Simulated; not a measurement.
Runs of the program on Zr. Symmetry: P6_3/mmc, No. 194, hexagonal system. Conventional cell: a = 3.232 Å, b = 3.232 Å, c = 5.147 Å, α = 90.00°, β = 90.00°, γ = 120.00°. Zr (site symmetry -6m2) is surrounded by 12 Zr at 3.18 to 3.23 Å.

```csv
task,level,cell,k mesh,cutoff (eV),smearing,basis error allowed,mesh quality,gap on the mesh (eV),pressure (GPa)
single point,PBE,as given,4 × 4 × 2,161,fermi-dirac 0.04 eV,0.002 eV/atom,coarse,none,(a)
relaxation of cell and atoms,BLYP+D3(BJ),relaxed,9 × 9 × 5,-,fermi-dirac 0.05 eV,0.001 eV/atom,not flagged,-,0.0
single point,PBE,as given,9 × 9 × 5,174,gaussian 0.012 eV,0.001 eV/atom,not flagged,none,0.6
elastic constants,LDA,as given,7 × 7 × 4,183,fermi-dirac 0.05 eV,0.001 eV/atom,coarse,none,-6.0
single point,PBE,as given,9 × 9 × 5,174,gaussian 0.021 eV,0.001 eV/atom,not flagged,none,0.6
single point,PBE,as given,9 × 9 × 5,174,gaussian 0.02 eV,0.001 eV/atom,not flagged,none,0.6
band structure,r2SCAN,as given,9 × 9 × 5,174,fermi-dirac 0.05 eV,0.001 eV/atom,not flagged,-,0.9
```

Alike in all rows: potentials or basis all-electron LAPW, scalar-relativistic; no spin polarisation.

Problem. Estimate the missing entries.

Solution. (a) 1.1.

Caveats: some runs use coarse meshes; the k mesh is thin for a metal, which can move the energy by tens of meV per atom (some runs); a metal's response needs a denser mesh (some runs); the cell is more than 3 GPa from zero pressure, which shifts response properties (some runs); the elastic tensor has a negative eigenvalue, so either the cell is unstable as it stands or the mesh is too thin (some runs).

A k mesh can miss the band edges, and the runs leave out spin-orbit coupling on Zr.

A gap of «none» marks a metal or a gap under the smearing width.

Wall times with 2 atoms in the input: PBE single point (3 runs), 2 to 7.4 s each; r2SCAN band structure, 13 s; BLYP+D3(BJ) cell relaxation, 35 s; LDA elastic-constant run, 1.9 min. They ran on one thread of Arm Neoverse V1. Launch command: `dft run input.yaml --threads 1 --pin off --max-ram 3072MiB --backend cpu --events-out ev --progress --plain --runs-dir out`. The times give a sense of scale, and aren't a controlled comparison. The hosts were shared with other jobs. The program was a development build.
